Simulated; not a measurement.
Runs of the program on CsI. It takes space group Pm-3m (No. 221, cubic). Conventional cell: a = 4.567 Å, b = 4.567 Å, c = 4.567 Å, α = 90.00°, β = 90.00°, γ = 90.00°. Around Cs (site symmetry m-3m) lie 8 I at 3.95 Å. Around I (site symmetry m-3m) lie 8 Cs at 3.95 Å.

```tsv
task	level	potentials or basis	spin	cell	k mesh	cutoff (eV)	smearing	basis error allowed	mesh quality	gap on the mesh (eV)	pressure (GPa)	relaxed volume (Å³/atom)
band structure	PBE	all-electron LAPW, scalar-relativistic	off	as given	6 × 6 × 6	90	fermi-dirac 0.05 eV	0.001 eV/atom	not flagged	3.89	0.8	-
relaxation of cell and atoms	revPBE+D3(BJ)	all-electron LAPW, scalar-relativistic	off	relaxed	6 × 6 × 6	-	fermi-dirac 0.05 eV	0.001 eV/atom	not flagged	4.02	0.0	49.05
single point	PBE	all-electron LAPW, scalar-relativistic	off	as given	3 × 3 × 3	83	fermi-dirac 0.02 eV	0.002 eV/atom	coarse	3.97	(a)	-
relaxation of cell and atoms	BLYP	all-electron LAPW, scalar-relativistic	off	relaxed	6 × 6 × 6	-	fermi-dirac 0.05 eV	0.001 eV/atom	not flagged	3.44	0.0	56.37
single point	PBE	all-electron LAPW, scalar-relativistic	off	as given	6 × 6 × 6	90	gaussian 0.023 eV	0.001 eV/atom	not flagged	3.89	0.8	-
elastic constants	LDA	all-electron LAPW, scalar-relativistic	off	as given	5 × 5 × 5	97	fermi-dirac 0.05 eV	0.001 eV/atom	not flagged	(c)	-1.4	-
band structure	LDA	all-electron LAPW, relativistic spinors	SOC, no magnetisation	as given	5 × 5 × 5	91	fermi-dirac 0.05 eV	0.001 eV/atom	not flagged	(b)	-1.4	-
relaxation of cell and atoms	PBEsol+D4	all-electron LAPW, scalar-relativistic	off	relaxed	6 × 6 × 6	-	fermi-dirac 0.05 eV	0.001 eV/atom	not flagged	3.97	0.0	44.20
```

Task: Estimate the missing entries.

Result: (a) 0.9; (b) 3.28; (c) 3.58.

Caveats: some runs use coarse meshes; spin-orbit coupling is left out, which moves the levels of the heavy elements (some runs); the volume moved by over 15 % (some runs); the volume moved by +18 % from the deposited cell, more than functionals usually miss (some runs); an odd mesh through Γ misses points on the zone boundary, where band edges often lie (some runs).

A k mesh can miss the band edges, and rows without SOC leave out spin-orbit coupling on Cs, I.

The runs don't all hold the same shells in valence.

Wall times with 2 atoms in the input: PBE single point (2 runs), 1.3 to 3.9 s each; PBE band structure, 6.5 s; revPBE+D3(BJ) cell relaxation, 9.8 s; PBEsol+D4 cell relaxation, 12 s; BLYP cell relaxation, 14 s; LDA elastic-constant run, 18 s; LDA band structure with spin-orbit coupling, 37 s. They ran on one thread of Arm Neoverse V2. Launch command: `dft run input.yaml --threads 1 --pin off --max-ram 3072MiB --backend cpu --events-out ev --progress --plain --runs-dir out`. Each time covers all that its run computed. The hosts were shared with other jobs. The program was a development build.
